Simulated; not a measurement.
# AgI: response to strain

AgI is deformed so: zz strain of +2 %. What stress and forces result, by LAPW, PAW and all-electron datasets made for the crystal?

Program: an electronic-structure code. Level of theory: DFT PBE, scalar-relativistic. These are calculated values, not measurements.

## 1. The system as given

Symmetry: P6_3mc, No. 186, hexagonal system. The conventional cell has a = 4.580 Å, b = 4.580 Å, c = 7.510 Å, α = 90.00°, β = 90.00°, γ = 120.00°. Around Ag (site symmetry 3m) lie 4 I at 2.81 to 2.82 Å. I (site symmetry 3m) has 4 Ag at 2.81 to 2.82 Å as nearest neighbours.

Coordinates:

```cif
data_structure
_symmetry_space_group_name_H-M 'P 1'
_symmetry_Int_Tables_number 1
_cell_length_a 4.5800
_cell_length_b 4.5800
_cell_length_c 7.5100
_cell_angle_alpha 90.000
_cell_angle_beta 90.000
_cell_angle_gamma 120.000
_cell_volume 136.43
loop_
_atom_site_label
_atom_site_type_symbol
_atom_site_fract_x
_atom_site_fract_y
_atom_site_fract_z
_atom_site_occupancy
Ag1 Ag 0.33333 0.66667 0.00000 1
Ag2 Ag 0.66667 0.33333 0.50000 1
I1 I 0.33333 0.66667 0.37500 1
I2 I 0.66667 0.33333 0.87500 1
```

Atoms are numbered in the order of the input: Ag1, Ag2, I3, I4.

## 2. After the deformation

Space group P6_3mc before, P6_3mc after.

## 3. All-electron LAPW

input.yaml

```yaml
crystal:
  lattice:
    - [4.5800015808, 0.0, 0.0]
    - [-2.2900007904, 3.9663977183, 0.0]
    - [0.0, 0.0, 7.6602]
  atoms:
    - { symbol: Ag, position: [0.3333333333, 0.6666666667, 0.0] }
    - { symbol: Ag, position: [0.6666666667, 0.3333333333, 0.5] }
    - { symbol: I, position: [0.3333333333, 0.6666666667, 0.375] }
    - { symbol: I, position: [0.6666666667, 0.3333333333, 0.875] }
kpoints:
  mp_grid: { grid: [8, 8, 4] }
  band_path:
    path:
      - [0.0, 0.0, 0.0]
      - [0.5, 0.0, 0.0]
      - [0.3333333333, 0.3333333333, 0.0]
      - [0.0, 0.0, 0.0]
      - [0.0, 0.0, 0.5]
      - [0.5, 0.0, 0.5]
      - [0.3333333333, 0.3333333333, 0.5]
      - [0.0, 0.0, 0.5]
      - [0.5, 0.0, 0.5]
    npoints: 5
scf:
  occupations: { method: fermi_dirac, width: 0.01 }
hamiltonian:
  xc: pbe
  pseudopotentials: { kind: all_electron, lapw: { basis_error: 0.0005 } }
output:
  forces: true
  stress: true
  eigenvalues: true
```

Command:

```bash
$ dft run input.yaml --threads 1 --pin off --max-ram 4096MiB --backend cpu --events-out ev --progress --plain --runs-dir out
```

What it wrote, shortened:

```text
LAPW: plane waves up to 8.388 Å⁻¹, error target 5.0e-4 eV per atom; small_component_spin mean_spin; Ag in spheres of 1.421 Å, 19 of its electrons in bands, Dirac shells []; I in spheres of 1.391 Å, 25 of its electrons in bands, Dirac shells []
[...]
Pseudopotentials: kind: all_electron
Pseudopotential: Ag, LAPW, valence charge 19, Koelling and Harmon's equation, gaussian nucleus
Pseudopotential: I, LAPW, valence charge 25, Koelling and Harmon's equation, gaussian nucleus
Functional definition: PBE
[...]
Crystal: 4 atoms, lattice volume = 139.156 Å³
Basis set: ecut = 268.0547703362801 eV, 1365 PW (Γ), exchange–correlation at level 2
Bands: 53, of which v1, the nominal top of the filled ones, is band 44 counted from 1 (43 counted from 0)
Symmetry: 12 space group operations
Space group: P63mc (ITA 186), of the structure as read, at distance tolerance 5.2e-5 Å
k-points: 30 of 256 (time reversal used)
[...]
SCF iter   1: F=—  HF=-676597.594290 eV  |F-HF|=—  |Δ(HF+E_count)|=         —  Δρ=1.10e-2  dr2=2.69e-1  ethr=3.01e-4  ⟨swp⟩=3.0  Hψ=10525  notcnv=0
[...]
the basis was enlarged: its passes take 163.3 KiB over the memory plan, 1 of 1 planned eigensolver slots
[...]
SCF iter   9: F=-676597.425648 eV  HF=-676597.425648 eV  |F-HF|=1.03e-7  |Δ(HF+E_count)|=   9.30e-7  Δρ=4.85e-6  dr2=5.35e-8  ethr=5.53e-10  ⟨swp⟩=3.0  Hψ=4910  notcnv=0
[...]
NSCF: frozen V_eff on 41 k-points
SCF converged after 9 iterations
Free energy (F): -676597.425648 eV
[...]
E sigma→0 (E₀):  -676597.425648 eV
Fermi energy:    8.557323 eV
[...]
--- Forces (eV/Å), atoms counted from 1 ---
  atom   1  Ag     0.00000000     0.00000000     0.10272214
  atom   2  Ag     0.00000000    -0.00000000     0.10272214
  atom   3  I      0.00000000     0.00000000    -0.10272125
  atom   4  I     -0.00000000    -0.00000000    -0.10272125
[...]
--- Stress (GPa, compression-positive) ---
        1.740999       0.000000      -0.000000
        0.000000       1.740999      -0.000000
       -0.000000       0.000000       0.642369
  P = ⅓ Tr σ = 1.3748 GPa (13.748 kbar)
--- Band table (eV; the first three rows and the last of 30) ---
[...]
```

Run time: 2.7 min. Hardware: 1 thread of Arm Neoverse V1, shared host; peak memory 0.57 GiB.

In short: pressure 1.37 GPa; gap 1.34 eV, direct at Γ; largest force 0.103 eV/Å.

## 4. PAW with frozen cores

input.yaml

```yaml
crystal:
  lattice:
    - [4.5800015808, 0.0, 0.0]
    - [-2.2900007904, 3.9663977183, 0.0]
    - [0.0, 0.0, 7.6602]
  atoms:
    - { symbol: Ag, position: [0.3333333333, 0.6666666667, 0.0] }
    - { symbol: Ag, position: [0.6666666667, 0.3333333333, 0.5] }
    - { symbol: I, position: [0.3333333333, 0.6666666667, 0.375] }
    - { symbol: I, position: [0.6666666667, 0.3333333333, 0.875] }
kpoints:
  mp_grid: { grid: [8, 8, 4] }
scf:
  occupations: { method: fermi_dirac, width: 0.01 }
hamiltonian:
  xc: pbe
  pseudopotentials: { kind: paw }
output:
  forces: true
  stress: true
  eigenvalues: true
  efg: { contact_densities: true }
  write_density: true
  write_potential: true
  elf: true
  volumetric_format: npy
```

Command:

```bash
$ dft run input.yaml --threads 1 --pin off --max-ram 4096MiB --backend cpu --events-out ev --progress --plain --runs-dir out
```

What it wrote:

```text
Ag, I: output.efg is read without spin–orbit coupling, which moves field gradients at and beside such atoms by some per cent and up to a factor of two; PAW files take it under magnetization.noncollinear and magnetization.spin_orbit
Engine: dft
Pseudopotentials: kind: paw
Pseudopotential: Ag, paw, valence charge 19, recommended cutoff 420 eV (normal)
Pseudopotential: I, paw, valence charge 17, recommended cutoff 420 eV (normal)
[... 1 set-up line as earlier in the session ...]
  parameter kappa = 0.804
  parameter beta = 0.06672455060314922
  exchange = pbe_x(kappa = kappa, mu = beta*pi^2/3)
  correlation = pbe_c(beta = beta)
Crystal: 4 atoms, lattice volume = 139.156 Å³
Basis set: ecut = 420 eV, 2719 PW (Γ), exchange–correlation on 64×64×108 points (8 copies of the dense FFT grid, shifted against one another)
Bands: 44, of which v1, the nominal top of the filled ones, is band 36 counted from 1 (35 counted from 0)
[... 2 set-up lines as earlier in the session ...]
k-points: 30 of 256 (time reversal used)
Non-local potential: Ag, projectors of the file, l = 0: 3, l = 1: 2, l = 2: 2, l = 3: 1
Non-local potential: I, projectors of the file, l = 0: 2, l = 1: 2, l = 2: 2, l = 3: 2
PAW form: soft (Blöchl's): semilocal exchange-correlation on the pseudo side does not see the compensation charge
PAW one-centre angular grid: Ag, 590 points (default); XC on 64 Gauss nodes
PAW one-centre angular grid: I, 590 points (default); XC on 64 Gauss nodes
Initial density: superposition of atomic densities (neutral atoms: chi_scale 0, normalization atom), corrected by the library's trained network
Initial wavefunctions: pseudopotential atomic-orbital guess
Functional: x = pbe(κ = 0.804, μ = 0.2195149727645171), c = pbe(β = 0.06672455060314922)
SCF iter   1: F=—  HF=-30207.977388 eV  |F-HF|=—  |Δ(HF+E_count)|=         —  Δρ=9.30e-4  dr2=2.11e-3  ethr=1.77e-3  ⟨swp⟩=8.2  Hψ=5825  notcnv=0
preconditioner: auto → Resta (q_TF=auto, 2.445 Å⁻¹)  ε∞=4.9  [insulator: Δε(μ)=1.335 eV  Ē_g=9.579 eV  σ=0.010 eV  W_gap=1.00  n_scr=34 (ndim 8)  ℏωp=18.9 eV  f_vac=0.224  D(μ)=0.00/eV (n_scr^D=0)  ε∞_Penn≈4.9]
SCF iter   2: F=—  HF=-30207.978124 eV  |F-HF|=—  |Δ(HF+E_count)|=   7.37e-4  Δρ=6.30e-4  dr2=9.08e-4  ethr=2.93e-6  ⟨swp⟩=3.0  Hψ=2747  notcnv=0  defer=88
SCF iter   3: F=—  HF=-30207.978191 eV  |F-HF|=—  |Δ(HF+E_count)|=   6.65e-5  Δρ=4.45e-4  dr2=2.31e-4  ethr=1.26e-6  ⟨swp⟩=2.0  Hψ=2404  notcnv=0  defer=88
SCF iter   4: F=—  HF=-30207.978175 eV  |F-HF|=—  |Δ(HF+E_count)|=   1.55e-5  Δρ=1.32e-4  dr2=2.36e-5  ethr=3.21e-7  ⟨swp⟩=2.0  Hψ=1774  notcnv=0  defer=88
SCF iter   5: F=—  HF=-30207.978221 eV  |F-HF|=—  |Δ(HF+E_count)|=   4.53e-5  Δρ=4.62e-5  dr2=4.52e-6  ethr=3.28e-8  ⟨swp⟩=2.0  Hψ=1725  notcnv=0  defer=88
SCF iter   6: F=—  HF=-30207.978229 eV  |F-HF|=—  |Δ(HF+E_count)|=   7.91e-6  Δρ=1.28e-5  dr2=3.02e-7  ethr=6.28e-9  ⟨swp⟩=2.0  Hψ=1772  notcnv=0  defer=88
SCF iter   7: F=—  HF=-30207.978229 eV  |F-HF|=—  |Δ(HF+E_count)|=   4.75e-7  Δρ=8.13e-6  dr2=1.06e-7  ethr=1.39e-10  ⟨swp⟩=15.5  Hψ=10079  notcnv=0
SCF iter   8: F=-30207.978229 eV  HF=-30207.978229 eV  |F-HF|=7.52e-9  |Δ(HF+E_count)|=   7.11e-8  Δρ=1.49e-6  dr2=3.37e-9  ethr=1.39e-10  ⟨swp⟩=10.2  Hψ=8537  notcnv=0
SCF 1 converged in 8 iterations: F = -30207.978229 eV  dr2 = 3.37e-9
SCF converged after 8 iterations
Free energy (F): -30207.978229 eV
Harris-Foulkes:  -30207.978229 eV  (|F-HF|=7.52e-9)
Internal energy: -30207.978229 eV  (E = F + TS)
E sigma→0 (E₀):  -30207.978229 eV
Fermi energy:    7.273637 eV
--- Per-component energies (eV) ---
  E_band       = -1571.697366
  E_kinetic    = 1433.768128
  E_local      = -11110.037275  (includes V_loc(G=0)·N_el)
  E_nonlocal   = -16.097000
  E_hartree    = 5254.293216
  E_xc         = -623.017268
  E_vxc        = -723.093058  (∫ρ·V_xc dr)
  E_paw        = -17442.150429  (= ΣΔE_a)
  E_vpaw       = -1664.828099  (= ΣTr[D̂ρ^β])
  E_aug_tail   = 0.000593  (compensation charges beyond the density's cutoff)
  E_ewald      = -7704.738194
  E_smearing   = -0.000000  (= −TS)
  E_closure    = -0.000000  (closes the sum)
  Σ components = -30207.978229   (vs F -30207.978229, Δ=0.00e0)
--- Forces (eV/Å), atoms counted from 1 ---
  atom   1  Ag     0.00000000    -0.00000000     0.10247132
  atom   2  Ag     0.00000000     0.00000000     0.10247132
  atom   3  I      0.00000000    -0.00000000    -0.10247550
  atom   4  I      0.00000000     0.00000000    -0.10247550
  max |Σ_I F_I| component: 8.36e-6 eV/Å
--- Stress (GPa, compression-positive) ---
        1.730762      -0.000000       0.000000
       -0.000000       1.730762      -0.000000
        0.000000      -0.000000       0.633031
  P = ⅓ Tr σ = 1.3649 GPa (13.649 kbar)
--- PAW observables at the nuclei: V_zz in 10²¹ V/m², potentials from the cell's mean, atoms counted from 1 ---
  atom   1  Ag V_zz =    +0.923172   η = 0.0000   by run symmetry: allowed
            electrostatic potential = -7473.679914 V   contact ρ = 948375.202393 e/Å³
  atom   2  Ag V_zz =    +0.923172   η = 0.0000   by run symmetry: allowed
            electrostatic potential = -7473.679914 V   contact ρ = 948375.202393 e/Å³
  atom   3  I  V_zz =    +0.695705   η = 0.0000   by run symmetry: allowed
            electrostatic potential = -8887.293184 V   contact ρ = 1603925.250988 e/Å³
  atom   4  I  V_zz =    +0.695705   η = 0.0000   by run symmetry: allowed
            electrostatic potential = -8887.293184 V   contact ρ = 1603925.250988 e/Å³
--- Band table (eV; the first three rows and the last of 30) ---
  k-point 0: bands = ["-83.9180", "-83.9180", "-47.4368", "-47.4368", "-47.4368", "-47.4368", "-47.4320", "-47.4318", "-38.1902", "-38.1902", "-38.1901", "-38.1901", "-38.1899", "-38.1897", "-38.1870", "-38.1870", "-38.1869", "-38.1869", "-6.1503", "-5.8881", "2.4552", "2.4552", "2.4849", "2.5481", "2.5823", "2.5823", "3.5342", "3.5342", "3.6204", "3.6204", "3.7199", "5.9494", "5.9494", "6.4676", "6.5998", "6.5998", "7.9406", "9.2996", "12.3515", "12.4431", "12.4431", "13.2967", "13.2967", "13.7505"]
  k-point 1: bands = ["-83.9180", "-83.9180", "-47.4368", "-47.4368", "-47.4368", "-47.4368", "-47.4319", "-47.4319", "-38.1902", "-38.1902", "-38.1901", "-38.1901", "-38.1899", "-38.1897", "-38.1870", "-38.1870", "-38.1869", "-38.1869", "-6.1133", "-5.9280", "2.4546", "2.4692", "2.4701", "2.4701", "2.5595", "2.5595", "3.5495", "3.5495", "3.6110", "3.6110", "4.0799", "5.8349", "6.0400", "6.0400", "6.4993", "6.4993", "8.5815", "9.3319", "12.0570", "12.5117", "12.5117", "13.0938", "13.0938", "13.1076"]
  k-point 2: bands = ["-83.9180", "-83.9180", "-47.4368", "-47.4368", "-47.4368", "-47.4368", "-47.4319", "-47.4319", "-38.1901", "-38.1901", "-38.1901", "-38.1901", "-38.1898", "-38.1898", "-38.1869", "-38.1869", "-38.1869", "-38.1869", "-6.0222", "-6.0222", "2.4183", "2.4183", "2.5109", "2.5109", "2.5109", "2.5109", "3.5832", "3.5832", "3.5832", "3.5832", "4.8843", "4.8843", "6.2647", "6.2647", "6.2647", "6.2647", "9.2448", "9.2448", "12.1511", "12.1511", "12.7431", "12.7431", "12.7431", "12.7431"]
  k-point 29: bands = ["-83.9180", "-83.9180", "-47.4368", "-47.4368", "-47.4368", "-47.4368", "-47.4319", "-47.4319", "-38.1903", "-38.1903", "-38.1902", "-38.1902", "-38.1897", "-38.1897", "-38.1869", "-38.1869", "-38.1869", "-38.1869", "-5.7995", "-5.7995", "2.4459", "2.4459", "2.6374", "2.6374", "2.8766", "2.8766", "3.5336", "3.5336", "3.7411", "3.7411", "3.8690", "3.8690", "4.7836", "4.7836", "5.4232", "5.4232", "10.3915", "10.3915", "12.1533", "12.1533", "12.6320", "12.6320", "14.5181", "14.5181"]
```

It took 33 s on 1 thread of Arm Neoverse V1, shared host; peak memory 0.45 GiB.

Read from it: pressure 1.36 GPa; gap on the k mesh 1.34 eV; largest force 0.102 eV/Å; Vzz Ag1 0.92 (η = 0.00), I3 0.70 (η = 0.00) (10²¹ V/m²).

Density in a lattice plane of the grid's cell (edges 4.58 and 7.66 Å, at 0.333 of the third edge), which holds Ag and I.

Ten even steps from ' ' (0.01 e/Å³) to '@' (18.59 e/Å³):
```
                  ::..      
                ==%%##::    
                --%%##::    
                ..::..      
                            
                            
                            
                  ....      
                --**++::    
              ..++@@%%--    
                --**++::    
                  ....      
                            
                            
                            
                            
                            
                            
                            
                            
```
Columns run along the first of these edges and rows up along the second, over one cell in 14 and 20 even steps from the bottom left corner. Atoms in the plane (fractional): Ag at (0.67, 0.50), I at (0.67, 0.87).

ELF in the same plane.

Ten even steps from '0' (0.01) to '9' (0.82):
```
31112487655787
51112687322578
62013787322578
51002687655788
30001478888887
10000135555543
00000011111111
00000112454321
11221124687632
24553125799742
36775224687631
57887412455322
68887521222212
57876421111112
35664310000001
12221000000000
00110000000000
01111012344311
11211136888752
11211268877885
```
Columns run along the first of these edges and rows up along the second, over one cell in 14 and 20 even steps from the bottom left corner. Atoms in the plane (fractional): Ag at (0.67, 0.50), I at (0.67, 0.87).

Both are smooth fields of the valence electrons: close to the nuclei they are not physical.

The highest ELF values outside the cores: 0.72 beside I, off the lines to its neighbours, 1.3 Å from I.

(Continued in part 2 of 2.)
